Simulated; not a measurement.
The calculation used DFT PBE, scalar-relativistic, plane waves, PAW. All cells share a 420 eV cutoff and Γ-centred k meshes spaced at most 0.3 Å⁻¹ (0.19 for metals, 2π included).

All energies are static (0 K, no zero-point motion). Only the structures computed here compete, so a lower one can exist. For metals, differences of a few meV/atom aren't resolved. No run is spin-polarised.

6 distinct structures were compared, and only named types are asked about.

Task: Which is lower for BeMo3, the Cu3Au (L1_2) or the Ni3Sn (D0_19) structure, and by how much?

Result: The Cu3Au (L1_2) structure, by 19 meV/atom. It takes 14.2 Å³/atom against 14.3.

Task: Which is lower for BeMo3, the A15 or the Ni3Sn (D0_19) structure, and by how much?

Result: The A15 structure, by 184 meV/atom. It takes 14.2 Å³/atom against 14.3.

Task: Which is lower for BeMo3, the Ni3Sn (D0_19) or the Li3N structure, and by how much?

Result: The Ni3Sn (D0_19) structure, by 986 meV/atom. It takes 14.3 Å³/atom against 16.7.

Timing: 8 of the runs behind this (PBE cell relaxation) took 2.9 s to 2 min of wall time each (median 29 s), on 1 to 4 threads of Intel Xeon 6975P-C (Granite Rapids), where recorded. Some hosts were shared with other jobs. The program was a development build.
